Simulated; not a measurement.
Crystal: BaCoSO.

```
Ba Co S O
1.0
     2.01771   -6.45690    0.00000
     2.01771    6.45690    0.00000
     0.00000    0.00000    6.17954
Ba Co S O
2 2 2 2
Cartesian
  2.0177 1.4673 4.6347
  2.0177 -1.4673 1.5449
  2.0177 5.2383 4.6347
  2.0177 -5.2383 1.5449
  2.0177 -2.4592 4.6347
  2.0177 2.4592 1.5449
  0.0000 0.0000 0.0000
  0.0000 0.0000 3.0898
```

The cell is a database's computed one.

Base run:

- Program: an electronic-structure code
- Functional: PBEsol
- Potentials or basis: built-in PAW
- Cutoff: 420 eV (not typed: the program's choice for these potentials)
- k mesh: 7 × 7 × 5
- Occupations: fermi-dirac, width 0.05 eV
- Spin: no spin polarisation

Its results: band gap on the k mesh none (metal or under the smearing width); pressure -11.3 GPa; largest force 1.414 eV/Å.

**Question.** The run is repeated on the same cell with these changes: spin from no spin polarisation to collinear spin, random start. What comes out?

**Answer.** Band gap on the k mesh none (metal or under the smearing width); pressure -8.0 GPa; net moment 0.00 μB per cell; site moments Ba +0.00, -0.00; Co +2.01, -2.01; S +0.11, -0.11; O -0.00 μB; largest force 0.714 eV/Å.

Caveats: semilocal functionals often make such compounds metallic where correlation or magnetic order opens a gap, which also shifts bond lengths; the PAW data sets come from PBE, with cores solved anew for the run's functional, which leaves a small shift of forces and pressure; forces of over 1 eV/Å show positions far from the minimum, so gaps and moduli don't describe the material at rest (some runs); the starting moments weren't kept (some runs).

Cost: of two timed runs behind this (PBEsol single point; inputs of 8 atoms), the shorter took 9.3 s of wall time and the longer 81 s, on 4 threads of Arm Neoverse V1. Launch command: `dft run input.yaml --threads 4 --pin off --max-ram 11264MiB --backend cpu --events-out ev --progress --plain --runs-dir out`. The hosts were shared with other jobs. The program was a development build.
